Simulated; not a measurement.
Runs of the program on MoPt. It takes space group P-6m2 (No. 187, hexagonal). The conventional cell has a = 2.821 Å, b = 2.821 Å, c = 4.527 Å, α = 90.00°, β = 90.00°, γ = 120.00°. Pt (site symmetry -6m2) has 6 Mo at 2.79 Å and 6 Pt at 2.82 Å as nearest neighbours. Mo (site symmetry -6m2) has 6 Pt at 2.79 Å and 6 Mo at 2.82 Å as nearest neighbours. The cell comes from a database or a generator and needn't be the stable form of this composition.

```tsv
potentials or basis	cutoff (eV)	V0 of scaled cells (Å³/atom)	B0 (GPa)
built-in PAW earlier set	570	14.99	295
PseudoDojo stringent	1143	14.98	296
JTH PAW	1800	(a)	297
PseudoDojo standard	1143	14.98	296
built-in PAW	420	14.98	295
```

Alike in all rows: task equation of state; level PBEsol; no spin polarisation; cell as given; k mesh 11 × 11 × 6; smearing fermi-dirac 0.05 eV.

Task: Estimate the missing entries.

Result: (a) 15.02.

Caveats: the cell was scaled at fixed shape and fractional positions, which overstates the stiffness of a crystal with free parameters, most of all of layers and chains.

Cost: 5 timed runs behind this (PBEsol equation of state; inputs of 2 atoms) took 14 s to 1.7 min of wall time each (median 72 s), on 2 threads of Arm Neoverse V2. The hosts were shared, so the times are rough. The program was a development build.
